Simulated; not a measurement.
Varying the input for ScAs

All trials start from this input:

```yaml
crystal:
  lattice:
    - [0.0, 2.7411273886, 2.7411273886]
    - [2.7411273886, 0.0, 2.7411273886]
    - [2.7411273886, 2.7411273886, 0.0]
  atoms:
    - { symbol: Sc, position: [0.0, 0.0, 0.0] }
    - { symbol: As, position: [0.5, 0.5, 0.5] }
basis:
  ecutwfc: 420
kpoints:
  mp_grid: { grid: [8, 8, 8] }
hamiltonian:
  xc: pbe
scf:
  occupations: { method: gaussian, width: 0.1 }
output:
  forces: true
  stress: true
  eigenvalues: true
```

Command:

```bash
dft run input.yaml --threads 1 --pin off --max-ram 1331MiB --backend cpu --events-out ev --progress --plain --runs-dir out
```

The run converges in 6 SCF iterations on 29 irreducible k-points: pressure 0.10 GPa, no gap.

Settings here are deliberately varied, not converged. Each trial's input is given as a difference from the reference's; energies are extrapolated to zero smearing where there is one, and pressure is positive in compression.

Trial 1:

```diff
 kpoints:
-  mp_grid: { grid: [8, 8, 8] }
+  mp_grid: { grid: [4, 4, 4], shift: [0.25, 0.25, 0.25] }
 hamiltonian:
+  hubbard: { sites: [{ species: Sc, l: d, u_eff: 4.6 }], projectors: atomic }
 scf:
+  algorithm: direct_min
+  max_iter: 59
```

The run converges in 6 SCF iterations on 20 irreducible k-points: pressure 10.14 GPa, gap on the sampled k-points 0.70 eV (the reference is a metal, so it comes from the sampling or the changed settings). It warns that the mesh lowers the symmetry. Under a U the state reached may not be the lowest.

Trial 2:

```diff
 kpoints:
-  mp_grid: { grid: [8, 8, 8] }
+  mp_grid: { grid: [2, 2, 2] }
 hamiltonian:
+  dispersion: d4
 scf:
+  mixing: { beta: 0.083, ndim: 20 }
+  initial_density: { chi_scale: 0, normalization: atom }
+  max_iter: 82
+relax:
+  adjacent_minimum: "off"
+  f_tol: 0.009
+  max_steps: 10
+  cell: { fix: [shape] }
```

The relaxation ends after 5 steps and 25 SCF iterations, 6.45 meV per atom in free energy under its start, at 19.93 Å³/atom: pressure -0.01 GPa, no gap.

Wall-clock times with 2 atoms in the input: PBE single point, 2.6 s; PBE+D4 cell relaxation, 5.8 s; PBE+U single point, 6.2 s. They ran on one thread (processor not recorded). This isn't a like-for-like benchmark. The program was a development build.
